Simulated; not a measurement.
Runs of the program on LaSi3Rh. Symmetry: I4mm, No. 107, tetragonal system. The conventional cell has a = 4.270 Å, b = 4.270 Å, c = 9.869 Å, α = 90.00°, β = 90.00°, γ = 90.00°. La (site symmetry 4mm) is surrounded by 12 Si at 3.14 to 3.36 Å and 5 Rh at 3.38 to 3.40 Å. Around Rh (site symmetry 4mm) lie 5 Si at 2.38 to 2.39 Å. Around Si (site symmetry 2mm) lie 2 Rh at 2.38 Å and 2 Si at 2.60 Å. Si (site symmetry 4mm) has 1 Rh at 2.39 Å and 4 Si at 2.60 Å as nearest neighbours. The cell is a database's computed one.

| task | level | spin | cell | k mesh | smearing | points for each segment of the path | gap on the mesh (eV) | pressure (GPa) | relaxed volume (Å³/atom) | largest force (eV/Å) |
| --- | --- | --- | --- | --- | --- | --- | --- | --- | --- | --- |
| band structure | PBEsol | off | as given | 9 × 9 × 9 | fermi-dirac 0.05 eV | 14 | none | -2.8 | - | 0.11 |
| relaxation of cell and atoms | PBEsol | off | relaxed | 9 × 9 × 9 | fermi-dirac 0.05 eV | - | - | 0.0 | 17.61 | 0.01 |
| single point | PBE | off | as given | 9 × 9 × 9 | gaussian 0.011 eV | - | none | 1.1 | - | 0.06 |
| relaxation of cell and atoms | PBE | off | relaxed | 9 × 9 × 9 | fermi-dirac 0.05 eV | - | none | 0.0 | (a) | - |
| relaxation of cell and atoms | LDA | off | relaxed | 9 × 9 × 9 | fermi-dirac 0.05 eV | - | - | 0.0 | 17.29 | 0.01 |
| band structure | PBE | SOC, no magnetisation | as given | 7 × 7 × 7 | fermi-dirac 0.05 eV | 14 | none | 1.1 | - | 0.11 |
| band structure | PBE | off | as given | 9 × 9 × 9 | fermi-dirac 0.05 eV | 14 | none | 1.2 | - | 0.06 |
| band structure | LDA | SOC, no magnetisation | as given | 7 × 7 × 7 | fermi-dirac 0.05 eV | 14 | none | -5.1 | - | 0.18 |
| band structure | LDA | off | as given | 9 × 9 × 9 | fermi-dirac 0.05 eV | 14 | none | -5.1 | - | (b) |

Alike in all rows: potentials or basis built-in PAW; cutoff (eV) 420.

Q: Estimate the missing entries.

A: (a) 18.15; (b) 0.19.

Caveats: the PAW data sets come from PBE, with cores solved anew for the run's functional, which leaves a small shift of forces and pressure (some runs); spin-orbit coupling is left out, which moves the levels of the heavy elements (some runs); the plane-wave basis is chosen anew once the cell has moved, so the energies of steps on either side of that aren't comparable (some runs).

A k mesh can miss the band edges, and rows without SOC leave out spin-orbit coupling on La, Rh.

A gap of «none» marks a metal or a gap under the smearing width.

Timing: 9 timed runs behind this (inputs of 5 atoms) took 7.1 s to 1.8 min of wall time each (median 29 s), on 2 threads of Intel Xeon Platinum 8488C (Sapphire Rapids). For example: PBE single point, 7.1 s; PBEsol band structure, 17 s; LDA band structure, 17 s; LDA cell relaxation, 36 s; PBE cell relaxation, 38 s; LDA band structure with spin-orbit coupling, 1.8 min. Launch command: `dft run input.yaml --threads 2 --pin off --max-ram 5632MiB --backend cpu --events-out ev --progress --plain --runs-dir out`. The times give a sense of scale, and aren't a controlled comparison. The hosts were shared with other jobs. The program was a development build.
